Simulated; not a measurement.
## Structure relaxation of In₂S₃

Level of theory: DFT PBE, scalar-relativistic, plane waves, PAW. Cutoff 420 eV, Γ-centred k mesh, Gaussian smearing, no spin polarisation in the final step.

The start is a database structure of In₂S₃, space group I4_1/amd (No. 141).

```xyz
40
Lattice="-3.8400 3.8400 16.3098 3.8400 -3.8400 16.3098 3.8400 3.8400 -16.3098" Properties=species:S:1:pos:R:3 pbc="T T T"
In    0.0000    3.8400   13.7165
In    0.0000    0.0000    5.5616
In    0.0000    0.0000   27.0579
In    0.0000    3.8400    2.5933
In    1.7778    0.0000   23.0654
In    0.0000    1.7778    9.5541
In    3.8400    2.0622   -6.7556
In    5.6178    0.0000    1.3993
In    2.0622    0.0000    1.3993
In    3.8400    1.7778   14.9105
In    3.8400   -1.7778   14.9105
In    2.0622    3.8400    6.7556
In    1.9200    0.0000   12.2323
In    3.8400    1.9200    4.0774
In    0.0000    1.9200   20.3872
In    1.9200    3.8400   -4.0774
S    -1.7518    3.8400    9.3955
S     0.0000    2.0882    6.9143
S     0.0000    5.5918    6.9143
S     2.0882    3.8400   15.0692
S    -2.0882    3.8400   15.0692
S     0.0000    5.9281    1.2406
S     0.0000    1.7518    1.2406
S     1.7518    3.8400    9.3955
S     2.0075    0.0000   14.7763
S     0.0000    2.0075   17.8432
S     3.8400    1.8325    1.5334
S     2.0075    3.8400   -6.6214
S     1.8325    0.0000    9.6883
S     3.8400    2.0075    6.6214
S     0.0000    1.8325   22.9312
S     1.8325    3.8400   -1.5334
S     1.9719    3.8400    4.0996
S     3.8400   -1.8681   12.2545
S     3.8400    1.8681   12.2545
S     1.9719    0.0000    4.0553
S     5.7081    0.0000    4.0553
S     3.8400    1.9719   -4.0996
S     0.0000    1.8681   12.2102
S     1.8681    0.0000   20.4093
```

Steps on the 6×6×6 mesh (40 atoms). 4 of 7 steps are shown, and the free energy counts from the last. Trial steps that were taken back and renewals of the plane-wave basis can be among the rows.

```csv
step,ΔF (meV/atom),V (Å³/atom),P (GPa),largest force component (eV/Å)
1,4.4,24.05,1.96,0.146
2,1.7,25.27,-0.92,0.126
3,0.3,24.84,-0.08,0.039
7,0.0,24.83,-0.01,0.006
```

A final relaxation ran on a 6×6×6 mesh. The relaxed crystal, I4_1/amd (No. 141):

```
In S
1.0
    -3.87895    3.87895   16.50004
     3.87895   -3.87895   16.50004
     3.87895    3.87895  -16.50004
In S
16 24
Direct
  0.92047 0.42047 0.50000
  0.17047 0.17047 0.00000
  0.82953 0.82953 0.00000
  0.57953 0.07953 0.50000
  0.70688 0.93891 0.23204
  0.52516 0.29312 0.23204
  0.06109 0.29312 0.76796
  0.04312 0.77516 0.73204
  0.04312 0.31109 0.26796
  0.68891 0.95688 0.73204
  0.22484 0.95688 0.26796
  0.70688 0.47484 0.76796
  0.37500 0.62500 0.25000
  0.37500 0.62500 0.75000
  0.87500 0.62500 0.25000
  0.37500 0.12500 0.75000
  0.78767 0.05965 0.27198
  0.48432 0.21233 0.27198
  0.94035 0.21233 0.72802
  0.96233 0.73432 0.77198
  0.96233 0.19035 0.22802
  0.80965 0.03767 0.77198
  0.26568 0.03767 0.22802
  0.78767 0.51568 0.72802
  0.45248 0.71535 0.26287
  0.81039 0.54752 0.26287
  0.28465 0.54752 0.73713
  0.29752 0.06039 0.76287
  0.29752 0.53465 0.23713
  0.46535 0.70248 0.76287
  0.93961 0.70248 0.23713
  0.45248 0.18961 0.73713
  0.62565 0.38267 0.75701
  0.13267 0.87565 0.25701
  0.61864 0.87565 0.74299
  0.12435 0.38136 0.25701
  0.12435 0.86733 0.74299
  0.13136 0.37435 0.75701
  0.61733 0.37435 0.24299
  0.62565 0.86864 0.24299
```

For In₂S₃, the volume per atom is 24.83 Å³, the density is 4.36 g/cm³ and the energy over the elements is -0.561 eV/atom. The gap on the 6×6×6 mesh is 0.82 eV.

Formation energies are uncorrected and refer to the elements' standard structures at the same level.

The final run used a 6×6×6 mesh on its 40-atom cell and 0.02 eV smearing.

A structure relaxed within its symmetry needn't be a true minimum.

Cost: 2 runs of about 63 core-minutes in all, on Arm Neoverse V2 (shared hosts).